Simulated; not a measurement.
## BiAu2

The computed numbers are results of PBE, scalar-relativistic (no spin polarisation) in a plane-wave PAW code at 420 eV, Γ-centred 6×6×6 mesh, 0.05 eV Gaussian smearing; PAW files: the program's generated set soft_2.

```cif
data_structure
_symmetry_space_group_name_H-M 'P 1'
_symmetry_Int_Tables_number 1
_cell_length_a 5.7163
_cell_length_b 5.7163
_cell_length_c 5.7163
_cell_angle_alpha 60.000
_cell_angle_beta 60.000
_cell_angle_gamma 60.000
_cell_volume 132.08
loop_
_atom_site_label
_atom_site_type_symbol
_atom_site_fract_x
_atom_site_fract_y
_atom_site_fract_z
_atom_site_occupancy
Bi1 Bi 0.50000 0.50000 0.50000 1
Bi2 Bi 0.75000 0.75000 0.75000 1
Au1 Au 0.12500 0.12500 0.12500 1
Au2 Au 0.62500 0.12500 0.12500 1
Au3 Au 0.12500 0.12500 0.62500 1
Au4 Au 0.12500 0.62500 0.12500 1
```

The chain of runs began from a cell as deposited in COD, expanded in volume.

The cell above was scaled in volume, its shape and atoms being fixed by the lattice's symmetry. Energies are counted from the cell above.

| V (Å³/atom) | ΔE (meV/atom) | P from the stress (GPa) |
| --- | --- | --- |
| 20.803 | 24.14 | 6.76 |
| 21.133 | 12.38 | 4.68 |
| 21.573 | 2.99 | 2.20 |
| 22.013 | 0.00 | 0.02 |
| 22.454 | 2.64 | -1.90 |
| 22.894 | 10.23 | -3.58 |
| 23.554 | 29.57 | -5.72 |
| 24.215 | 56.90 | -7.47 |

Do the energies and the pressures agree? Compare −ΔE/ΔV between neighbouring points (1 meV/Å³ = 0.1602 GPa) with the mean of their pressures.

```
interval (Å³/atom)  −ΔE/ΔV (GPa)  mean P (GPa)
    20.80 to 21.13           5.7           5.7
    21.13 to 21.57           3.4           3.4
    21.57 to 22.01           1.1           1.1
    22.01 to 22.45          -1.0          -0.9
    22.45 to 22.89          -2.8          -2.7
    22.89 to 23.55          -4.7          -4.7
    23.55 to 24.21          -6.6          -6.6
```
They differ by 0.04 GPa at most.

What do the two routes give for V0, B0 and B0′?

A third-order Birch–Murnaghan fit of the energies: V0 = 22.02 Å³/atom, B0 = 102 GPa, B0′ = 5.5. A polynomial of P in ln V, with B = −dP/d ln V at P = 0: V0 = 22.02 Å³/atom, B0 = 102 GPa, B0′ = 5.5.

B0·V0 = 102.1 GPa × 22.02 Å³ = 14.03 eV/atom sets the scale: near the minimum ΔE ≈ ½ B0 V0 x², with x = V/V0 − 1, and a pressure of 1.0 GPa squeezes the volume by about 1 %. At the ends of the curve: x = −5.5 % predicts 21.3 meV/atom and the run gives 24.1; x = +10.0 % predicts 69.9 meV/atom and the run gives 56.9. The lopsidedness is anharmonic: atoms resist being pushed together more than being pulled apart.

These numbers lack spin–orbit coupling. The run is a metal.

Run times: 8 of the runs behind this (PBE single point; inputs of 6 atoms) took 1.5 to 19 s of wall time each (median 1.7 s), on 4 threads of Arm Neoverse V2. Launch command: `dft run input.yaml --threads 4 --pin off --max-ram 7168MiB --backend cpu --events-out ev --progress --plain --runs-dir out`. The hosts were shared, so the times are rough. The program was a development build.
